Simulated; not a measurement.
# Hf$_{2}$N$_{2}$O: how the energy converges with the cutoff

Hf$_{2}$N$_{2}$O, P1, a = 4.183 Å, b = 3.483 Å, c = 8.664 Å, α, β, γ = 89.9°, 100.6°, 90.8°. The program: PBE, PAW, cutoff varied, Γ-centred 6×8×4 mesh on 10 atoms, Gaussian smearing 0.02 eV; no spin polarisation. Single points at one geometry with displaced atoms, the cutoff alone changed; ΔE is the energy at zero smearing over the run at 600 eV. The runs up to 350 eV lie under the cutoff recommended for these PAW datasets.

```tsv
cutoff (eV)	ΔE (meV/atom)
200	?
250	1159.89
300	237.12
350	46.91
420	4.05
```

Question: Assume ΔE falls exponentially with the cutoff, fit y = ln ΔE against x, the cutoff in eV, to the other rows, and predict the missing value.

Answer: y = 7.056, 5.469, 3.848, 1.399. Means x = 330.0, y = 4.4430; Σ(Δx)² = 15800, ΣΔxΔy = -525.7; the slope is their ratio. y = 15.42 − 0.03327 x, a factor of ten per 69 eV. At 200 eV this gives ΔE = 6412.47 meV/atom. The run gave 4829.46, a ratio of 1.33. Between neighbouring rows the decay runs from a factor of ten per 66 eV to one per 81 eV, so one exponential is only a rough guide.

Cost: 6 runs of about 8.4 core-minutes in all, on Intel Xeon Processor @ 2.70GHz (shared hosts).